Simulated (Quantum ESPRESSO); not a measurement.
# BeSe (F-43m) in Quantum ESPRESSO: further runs, part 3 of 4

Quantum ESPRESSO 7.5. Earlier steps stand in the parts before.

## Step 4: Dielectric tensor, PBEsol

Input file pw.in:

```
&CONTROL
  calculation = 'scf'
  prefix = 'pwscf'
  outdir = './tmp'
  pseudo_dir = './pseudo'
  tprnfor = .true.
  tstress = .true.
  disk_io = 'low'
/
&SYSTEM
  ibrav = 0
  A = 3.58503138
  nat = 2
  ntyp = 2
  ecutwfc = 45
  ecutrho = 360
  nbnd = 10
  occupations = 'smearing'
  smearing = 'fd'
  degauss = 0.00367493
/
&ELECTRONS
  conv_thr = 4d-10
  electron_maxstep = 120
  mixing_beta = 0.5
/
ATOMIC_SPECIES
Se    78.9710 se_pbesol_v1.uspp.F.UPF
Be     9.0122 be_pbesol_v1.4.uspp.F.UPF
CELL_PARAMETERS alat
   0.0000000000    0.7071067813    0.7071067813
   0.7071067813    0.0000000000    0.7071067813
   0.7071067813    0.7071067813    0.0000000000
ATOMIC_POSITIONS alat
Se     1.0606601720    1.0606601720    1.0606601720
Be     0.0000000000    0.0000000000    0.0000000000
K_POINTS automatic
8 8 8 1 1 1
```

Input file scf2.in:

```
&CONTROL
  calculation = 'scf'
  prefix = 'pwscf'
  outdir = './tmp'
  pseudo_dir = './pseudo'
  tprnfor = .true.
  tstress = .true.
  disk_io = 'low'
/
&SYSTEM
  ibrav = 0
  A = 3.58503138
  nat = 2
  ntyp = 2
  ecutwfc = 45
  ecutrho = 360
  nbnd = 10
  occupations = 'fixed'
/
&ELECTRONS
  conv_thr = 1d-13
  electron_maxstep = 120
  mixing_beta = 0.5
  startingpot = 'file'
  startingwfc = 'file'
/
ATOMIC_SPECIES
Se    78.9710 se_pbesol_v1.uspp.F.UPF
Be     9.0122 be_pbesol_v1.4.uspp.F.UPF
CELL_PARAMETERS alat
   0.0000000000    0.7071067813    0.7071067813
   0.7071067813    0.0000000000    0.7071067813
   0.7071067813    0.7071067813    0.0000000000
ATOMIC_POSITIONS alat
Se     1.0606601720    1.0606601720    1.0606601720
Be     0.0000000000    0.0000000000    0.0000000000
K_POINTS automatic
8 8 8 1 1 1
```

Input file ph.in:

```
dielectric of BeSe
&INPUTPH
  prefix = 'pwscf'
  outdir = './tmp'
  tr2_ph = 1d-18
  fildyn = 'dyn'
  niter_ph = 90
  alpha_mix(1) = 0.7
  epsil = .true.
  trans = .false.
  zeu = .true.
/
0.0000000000 0.0000000000 0.0000000000
```

Potentials or basis: GBRV 1.5 PBEsol.

The run is started by

```console
OMP_NUM_THREADS=1 pw.x -in pw.in > pw.out
OMP_NUM_THREADS=1 pw.x -in scf2.in > scf2.out
OMP_NUM_THREADS=1 ph.x -in ph.in > ph.out
```

pw.out:

```text
This program is part of the open-source Quantum ESPRESSO suite
     for quantum simulation of materials; please cite
[... 9 lines left out ...]
     --------------------
     sticks:   dense  smooth     PW     G-vecs:    dense   smooth      PW
     Sum        1147     571    187                25509     8873    1687

     Using Slab Decomposition

     bravais-lattice index     =            0
     lattice parameter (alat)  =       6.7747  a.u.
     unit-cell volume          =     219.8672 (a.u.)^3
     number of atoms/cell      =            2
     number of atomic types    =            2
     number of electrons       =        10.00
     number of Kohn-Sham states=           10
     kinetic-energy cutoff     =      45.0000  Ry
     charge density cutoff     =     360.0000  Ry
     scf convergence threshold =      4.0E-10
     mixing beta               =       0.5000
     number of iterations used =            8  plain     mixing
     Exchange-correlation= SLA  PW   PSX  PSC
                           (   1   4  10   8   0   0   0)

     celldm(1)=   6.774727  celldm(2)=   0.000000  celldm(3)=   0.000000
     celldm(4)=   0.000000  celldm(5)=   0.000000  celldm(6)=   0.000000

[... 8 lines left out ...]
               b(3) = (  0.707107  0.707107 -0.707107 )

     PseudoPot. # 1 for Se read from file:
     se_pbesol_v1.uspp.F.UPF
     Pseudo is Ultrasoft + core correction, Zval =  6.0
     Generated by new atomic code, or converted to UPF format
     Using radial grid of  877 points,  6 beta functions with:
                l(1) =   0
                l(2) =   0
                l(3) =   1
                l(4) =   1
                l(5) =   2
                l(6) =   2
     Q(r) pseudized with  8 coefficients,  rinner =    1.300   1.300   1.300
                                                       1.300   1.300

     PseudoPot. # 2 for Be read from file:
     be_pbesol_v1.4.uspp.F.UPF
     Pseudo is Ultrasoft, Zval =  4.0
     Generated by new atomic code, or converted to UPF format
     Using radial grid of  769 points,  6 beta functions with:
                l(1) =   0
                l(2) =   0
                l(3) =   0
                l(4) =   1
                l(5) =   1
                l(6) =   2
     Q(r) pseudized with 10 coefficients,  rinner =    1.000   1.000   1.000
                                                       1.000   1.000

     atomic species   valence    mass     pseudopotential
     Se                6.00    78.97100     Se( 1.00)
     Be                4.00     9.01220     Be( 1.00)

     24 Sym. Ops. (no inversion) found

   Cartesian axes

     site n.     atom                  positions (alat units)
         1        Se     tau(   1) = (   1.0606602   1.0606602   1.0606602  )
         2        Be     tau(   2) = (   0.0000000   0.0000000   0.0000000  )

     number of k points=    60  Fermi-Dirac smearing, width (Ry)=  0.0037
                       cart. coord. in units 2pi/alat
        k(    1) = (   0.0441942   0.0441942   0.0441942), wk =   0.0078125
        k(    2) = (   0.1325825   0.1325825  -0.0441942), wk =   0.0234375
        k(    3) = (   0.2209709   0.2209709  -0.1325825), wk =   0.0234375
        k(    4) = (   0.3093592   0.3093592  -0.2209709), wk =   0.0234375
        k(    5) = (  -0.3093592  -0.3093592   0.3977476), wk =   0.0234375
        k(    6) = (  -0.2209709  -0.2209709   0.3093592), wk =   0.0234375
[... 52 lines left out ...]
        k(   59) = (   0.3093592   0.3093592   0.3093592), wk =   0.0078125
        k(   60) = (  -0.3093592  -0.3093592   0.9280777), wk =   0.0234375

     Dense  grid:    25509 G-vectors     FFT dimensions: (  45,  45,  45)

     Smooth grid:     8873 G-vectors     FFT dimensions: (  30,  30,  30)

     Initial potential from superposition of free atoms

     starting charge       9.9998, renormalised to      10.0000
     Starting wfcs are    9 randomized atomic wfcs +    1 random wfcs

     Self-consistent Calculation

     iteration #  1     ecut=    45.00 Ry     beta= 0.50
     Davidson diagonalization with overlap
     ethr =  1.00E-02,  avg # of iterations =  4.9

     Threshold (ethr) on eigenvalues was too large:
     Diagonalizing with lowered threshold

     Davidson diagonalization with overlap
     ethr =  3.40E-04,  avg # of iterations =  2.1

     total energy              =     -71.52022264 Ry
     estimated scf accuracy    <       0.03449615 Ry

     iteration #  2     ecut=    45.00 Ry     beta= 0.50
     Davidson diagonalization with overlap
     ethr =  3.45E-04,  avg # of iterations =  1.5

     total energy              =     -71.51991843 Ry
     estimated scf accuracy    <       0.00516637 Ry

     iteration #  3     ecut=    45.00 Ry     beta= 0.50
     Davidson diagonalization with overlap
     ethr =  5.17E-05,  avg # of iterations =  2.9

     total energy              =     -71.52028394 Ry
     estimated scf accuracy    <       0.00008089 Ry

     iteration #  4     ecut=    45.00 Ry     beta= 0.50
     Davidson diagonalization with overlap
     ethr =  8.09E-07,  avg # of iterations =  7.0

     total energy              =     -71.52032576 Ry
     estimated scf accuracy    <       0.00000056 Ry

     iteration #  5     ecut=    45.00 Ry     beta= 0.50
     Davidson diagonalization with overlap
     ethr =  5.59E-09,  avg # of iterations =  6.2

     total energy              =     -71.52032729 Ry
     estimated scf accuracy    <       0.00000006 Ry

     iteration #  6     ecut=    45.00 Ry     beta= 0.50
     Davidson diagonalization with overlap
     ethr =  5.70E-10,  avg # of iterations =  3.5

     total energy              =     -71.52032731 Ry
     estimated scf accuracy    <          7.3E-09 Ry

     iteration #  7     ecut=    45.00 Ry     beta= 0.50
     Davidson diagonalization with overlap
     ethr =  7.26E-11,  avg # of iterations =  2.2

     End of self-consistent calculation

          k = 0.0442 0.0442 0.0442 (  1115 PWs)   bands (ev):

   -92.7007  -8.2121   5.4425   5.8052   5.8052  10.4906  10.9509  10.9509
    11.2052  18.0458

          k = 0.1326 0.1326-0.0442 (  1133 PWs)   bands (ev):

   -92.7008  -7.9963   4.0471   5.1661   5.6952  10.6554  11.1908  11.5371
    12.6933  16.7588

          k = 0.2210 0.2210-0.1326 (  1116 PWs)   bands (ev):

   -92.7007  -7.5144   1.9483   4.6889   5.2640  10.6199  11.7192  12.0386
    14.5090  16.6215

          k = 0.3094 0.3094-0.2210 (  1126 PWs)   bands (ev):

   -92.7007  -6.9702   0.3588   4.4527   4.8490  10.5400  11.8900  11.8966
    15.7046  18.4606

          k =-0.3094-0.3094 0.3977 (  1130 PWs)   bands (ev):

   -92.7007  -6.7744  -0.1076   4.4955   4.6298  10.5028  11.7066  11.9987
    15.9052  18.8901

          k =-0.2210-0.2210 0.3094 (  1122 PWs)   bands (ev):

   -92.7007  -7.1362   0.7915   4.6753   4.7904  10.5337  11.6896  12.2124
    15.2199  17.6822
[... 86 lines left out ...]
          k = 0.0442-0.4861 0.5745 (  1125 PWs)   bands (ev):

   -92.7007  -6.3151   0.9479   1.7011   3.3549   9.7480  12.7432  14.9881
    16.0721  17.4520

          k = 0.1326-0.3977 0.4861 (  1125 PWs)   bands (ev):

   -92.7007  -6.5302   0.4147   2.6246   3.9851  10.5898  12.6091  14.2496
    15.6159  16.4849

          k = 0.2210-0.3094 0.3977 (  1124 PWs)   bands (ev):

   -92.7007  -6.7950   0.1356   4.0613   4.5563  10.8134  11.6148  12.4452
    15.7750  18.0759

          k =-0.6629 0.0442 0.0442 (  1124 PWs)   bands (ev):

   -92.7007  -6.3128   0.6071   2.8882   3.0824   8.4364  10.1458  17.6090
    17.6220  20.2856

          k =-0.5745 0.1326-0.0442 (  1118 PWs)   bands (ev):

   -92.7007  -6.4849   0.9419   2.7373   3.1814   9.2065  10.9203  15.5181
    16.7358  19.5968

          k =-0.4861 0.2210-0.1326 (  1120 PWs)   bands (ev):

   -92.7007  -6.6851   0.7402   3.0306   3.8250  10.2493  12.9090  13.3427
    14.5309  18.5734

          k =-0.4861 0.0442 0.0442 (  1117 PWs)   bands (ev):

   -92.7007  -6.8459   1.5105   3.3749   3.4935   9.0064  10.7369  15.5554
    15.6709  18.5069

          k =-0.3977 0.1326-0.0442 (  1117 PWs)   bands (ev):

   -92.7007  -7.1548   1.8862   3.5846   4.1175   9.9627  11.9116  13.3857
    14.3990  17.5936

          k =-0.3094 0.0442 0.0442 (  1122 PWs)   bands (ev):

   -92.7007  -7.5894   3.0738   4.3820   4.4285   9.8694  12.0787  13.2439
    13.3722  15.9242

          k = 0.1326 0.1326 0.1326 (  1122 PWs)   bands (ev):

   -92.7007  -7.8937   3.3667   5.4215   5.4215  10.4611  11.5386  11.5386
    13.3341  17.1388

          k = 0.2210 0.2210 0.0442 (  1123 PWs)   bands (ev):

   -92.7007  -7.5995   2.5560   4.1653   5.4131  11.0596  11.6805  12.1343
    13.7377  16.0397

          k = 0.3094 0.3094-0.0442 (  1117 PWs)   bands (ev):

   -92.7007  -7.1044   1.4191   3.1333   4.9313  11.1563  12.4520  12.7221
    14.2341  16.1280

          k =-0.3094-0.3094 0.5745 (  1126 PWs)   bands (ev):

   -92.7007  -6.6665   0.3873   2.9695   4.3928  10.6568  12.7619  13.0077
    16.0026  17.2912

          k =-0.2210-0.2210 0.4861 (  1121 PWs)   bands (ev):
[... 99 lines left out ...]
          k =-0.1326-0.3094 0.7513 (  1119 PWs)   bands (ev):

   -92.7007  -6.3417   0.9923   1.7119   3.2173  10.8007  13.1704  14.3288
    14.8766  17.1648

          k =-0.8397 0.2210 0.2210 (  1121 PWs)   bands (ev):

   -92.7007  -6.4779   0.5190   2.4085   3.8633   9.9877  13.8797  14.2266
    14.3494  17.6322

          k = 0.3094 0.3094 0.3094 (  1131 PWs)   bands (ev):

   -92.7007  -6.8684   0.0096   4.7540   4.7540  10.2960  11.8164  11.8164
    15.7751  19.1503

          k =-0.3094-0.3094 0.9281 (  1122 PWs)   bands (ev):

   -92.7007  -6.7057   0.0259   3.8114   4.4998  10.7457  11.9310  12.4218
    16.1319  18.1114

     the Fermi energy is     7.4278 ev

!    total energy              =     -71.52032731 Ry
     estimated scf accuracy    <          5.4E-11 Ry
     smearing contrib. (-TS)   =      -0.00000000 Ry
     internal energy E=F+TS    =     -71.52032731 Ry

     The total energy is F=E-TS. E is the sum of the following terms:
     one-electron contribution =     -15.81777488 Ry
     hartree contribution      =       7.63366922 Ry
     xc contribution           =     -34.43440413 Ry
     ewald contribution        =     -28.90181752 Ry

     convergence has been achieved in   7 iterations

     Forces acting on atoms (cartesian axes, Ry/au):

     atom    1 type  1   force =     0.00000000    0.00000000    0.00000000
     atom    2 type  2   force =    -0.00000000    0.00000000   -0.00000000

     Total force =     0.000000     Total SCF correction =     0.000000

     Computing stress (Cartesian axis) and pressure

          total   stress  (Ry/bohr**3)                   (kbar)     P=       31.31
   0.00021281  -0.00000000  -0.00000000           31.31       -0.00       -0.00
  -0.00000000   0.00021281  -0.00000000           -0.00       31.31       -0.00
  -0.00000000  -0.00000000   0.00021281           -0.00       -0.00       31.31

=------------------------------------------------------------------------------=
   JOB DONE.
=------------------------------------------------------------------------------=
```

Run time: 2 min. Hardware: 1 thread of Arm Neoverse V1, shared host; peak memory 0.13 GiB.

Results:

```yaml
Free_energy: -973.0836 eV
Pressure: 3.1 GPa
Electronic_dielectric_tensor_diagonal: 6.17
Born_charges_mean_of_the_diagonal: Se -1.47; Be +1.48 e
```

Electronic dielectric tensor:
```
6.17 0.00 0.00
0.00 6.17 0.00
0.00 0.00 6.17
```

Born effective charge tensors (e):
atom 1, Se
```
-1.47  0.00  0.00
 0.00 -1.47  0.00
 0.00  0.00 -1.47
```
atom 2, Be
```
1.48 0.00 0.00
0.00 1.48 0.00
0.00 0.00 1.48
```

Caveat: the cell is more than 3 GPa from zero pressure, which shifts response properties.

## Step 5: Dielectric tensor, PBEsol

pw.in: that of step 4 with these lines changed.

```diff
@@ -37,2 +37,2 @@
 K_POINTS automatic
-8 8 8 1 1 1
+10 10 10 1 1 1
```

scf2.in: that of step 4 with these lines changed.

```diff
@@ -37,2 +37,2 @@
 K_POINTS automatic
-8 8 8 1 1 1
+10 10 10 1 1 1
```

ph.in is that of step 4.

Potentials or basis: GBRV 1.5 PBEsol.

The run is started by

```console
OMP_NUM_THREADS=1 pw.x -in pw.in > pw.out
OMP_NUM_THREADS=1 pw.x -in scf2.in > scf2.out
OMP_NUM_THREADS=1 ph.x -in ph.in > ph.out
```

pw.out:

```text
This program is part of the open-source Quantum ESPRESSO suite
     for quantum simulation of materials; please cite
[... 9 lines left out ...]
     --------------------
     sticks:   dense  smooth     PW     G-vecs:    dense   smooth      PW
     Sum        1147     571    187                25509     8873    1687

     Using Slab Decomposition

     bravais-lattice index     =            0
     lattice parameter (alat)  =       6.7747  a.u.
     unit-cell volume          =     219.8672 (a.u.)^3
     number of atoms/cell      =            2
     number of atomic types    =            2
     number of electrons       =        10.00
     number of Kohn-Sham states=           10
     kinetic-energy cutoff     =      45.0000  Ry
     charge density cutoff     =     360.0000  Ry
     scf convergence threshold =      4.0E-10
     mixing beta               =       0.5000
     number of iterations used =            8  plain     mixing
     Exchange-correlation= SLA  PW   PSX  PSC
                           (   1   4  10   8   0   0   0)

     celldm(1)=   6.774727  celldm(2)=   0.000000  celldm(3)=   0.000000
     celldm(4)=   0.000000  celldm(5)=   0.000000  celldm(6)=   0.000000

[... 8 lines left out ...]
               b(3) = (  0.707107  0.707107 -0.707107 )

     PseudoPot. # 1 for Se read from file:
     se_pbesol_v1.uspp.F.UPF
     Pseudo is Ultrasoft + core correction, Zval =  6.0
     Generated by new atomic code, or converted to UPF format
     Using radial grid of  877 points,  6 beta functions with:
                l(1) =   0
                l(2) =   0
                l(3) =   1
                l(4) =   1
                l(5) =   2
                l(6) =   2
     Q(r) pseudized with  8 coefficients,  rinner =    1.300   1.300   1.300
                                                       1.300   1.300

     PseudoPot. # 2 for Be read from file:
     be_pbesol_v1.4.uspp.F.UPF
     Pseudo is Ultrasoft, Zval =  4.0
     Generated by new atomic code, or converted to UPF format
     Using radial grid of  769 points,  6 beta functions with:
                l(1) =   0
                l(2) =   0
                l(3) =   0
                l(4) =   1
                l(5) =   1
                l(6) =   2
     Q(r) pseudized with 10 coefficients,  rinner =    1.000   1.000   1.000
                                                       1.000   1.000

     atomic species   valence    mass     pseudopotential
     Se                6.00    78.97100     Se( 1.00)
     Be                4.00     9.01220     Be( 1.00)

     24 Sym. Ops. (no inversion) found

   Cartesian axes

     site n.     atom                  positions (alat units)
         1        Se     tau(   1) = (   1.0606602   1.0606602   1.0606602  )
         2        Be     tau(   2) = (   0.0000000   0.0000000   0.0000000  )

     number of k points=   110  Fermi-Dirac smearing, width (Ry)=  0.0037

     Number of k-points >= 100: set verbosity='high' to print them.

     Dense  grid:    25509 G-vectors     FFT dimensions: (  45,  45,  45)

     Smooth grid:     8873 G-vectors     FFT dimensions: (  30,  30,  30)

     Initial potential from superposition of free atoms

     starting charge       9.9998, renormalised to      10.0000
     Starting wfcs are    9 randomized atomic wfcs +    1 random wfcs

     Self-consistent Calculation

     iteration #  1     ecut=    45.00 Ry     beta= 0.50
     Davidson diagonalization with overlap
     ethr =  1.00E-02,  avg # of iterations =  5.0

     Threshold (ethr) on eigenvalues was too large:
     Diagonalizing with lowered threshold

     Davidson diagonalization with overlap
     ethr =  3.40E-04,  avg # of iterations =  2.2

     total energy              =     -71.52022207 Ry
     estimated scf accuracy    <       0.03450070 Ry

     iteration #  2     ecut=    45.00 Ry     beta= 0.50
     Davidson diagonalization with overlap
     ethr =  3.45E-04,  avg # of iterations =  1.3

     total energy              =     -71.51991808 Ry
     estimated scf accuracy    <       0.00516680 Ry

     iteration #  3     ecut=    45.00 Ry     beta= 0.50
     Davidson diagonalization with overlap
     ethr =  5.17E-05,  avg # of iterations =  3.1

     total energy              =     -71.52028427 Ry
     estimated scf accuracy    <       0.00008087 Ry

     iteration #  4     ecut=    45.00 Ry     beta= 0.50
     Davidson diagonalization with overlap
     ethr =  8.09E-07,  avg # of iterations =  6.7

     total energy              =     -71.52032596 Ry
     estimated scf accuracy    <       0.00000056 Ry

     iteration #  5     ecut=    45.00 Ry     beta= 0.50
     Davidson diagonalization with overlap
     ethr =  5.59E-09,  avg # of iterations =  6.2

     total energy              =     -71.52032736 Ry
     estimated scf accuracy    <       0.00000006 Ry

     iteration #  6     ecut=    45.00 Ry     beta= 0.50
     Davidson diagonalization with overlap
     ethr =  5.72E-10,  avg # of iterations =  3.6

     total energy              =     -71.52032739 Ry
     estimated scf accuracy    <          7.6E-09 Ry

     iteration #  7     ecut=    45.00 Ry     beta= 0.50
     Davidson diagonalization with overlap
     ethr =  7.60E-11,  avg # of iterations =  2.1

     End of self-consistent calculation

     Number of k-points >= 100: set verbosity='high' to print the bands.

     the Fermi energy is     7.1251 ev

!    total energy              =     -71.52032739 Ry
     estimated scf accuracy    <          5.4E-11 Ry
     smearing contrib. (-TS)   =      -0.00000000 Ry
     internal energy E=F+TS    =     -71.52032739 Ry

     The total energy is F=E-TS. E is the sum of the following terms:
     one-electron contribution =     -15.81777578 Ry
     hartree contribution      =       7.63367001 Ry
     xc contribution           =     -34.43440410 Ry
     ewald contribution        =     -28.90181752 Ry

     convergence has been achieved in   7 iterations

     Forces acting on atoms (cartesian axes, Ry/au):

     atom    1 type  1   force =     0.00000000   -0.00000000    0.00000000
     atom    2 type  2   force =     0.00000000   -0.00000000   -0.00000000

     Total force =     0.000000     Total SCF correction =     0.000000

     Computing stress (Cartesian axis) and pressure

          total   stress  (Ry/bohr**3)                   (kbar)     P=       31.31
   0.00021282   0.00000000   0.00000000           31.31        0.00        0.00
   0.00000000   0.00021282   0.00000000            0.00       31.31        0.00
   0.00000000   0.00000000   0.00021282            0.00        0.00       31.31

=------------------------------------------------------------------------------=
   JOB DONE.
=------------------------------------------------------------------------------=
```

It took 3.5 min on 1 thread of Arm Neoverse V1, shared host; peak memory 0.14 GiB.

Results:

* Free energy: -973.0836 eV
* Pressure: 3.1 GPa
* Electronic dielectric tensor (diagonal): 6.17
* Born charges (mean of the diagonal): Se -1.47; Be +1.48 e

Electronic dielectric tensor:
```
6.17 0.00 0.00
0.00 6.17 0.00
0.00 0.00 6.17
```

Born effective charge tensors (e):
atom 1, Se
```
-1.47  0.00  0.00
 0.00 -1.47  0.00
 0.00  0.00 -1.47
```
atom 2, Be
```
1.48 0.00 0.00
0.00 1.48 0.00
0.00 0.00 1.48
```

Caveat: the cell is more than 3 GPa from zero pressure, which shifts response properties.

(Continued in part 4 of 4.)
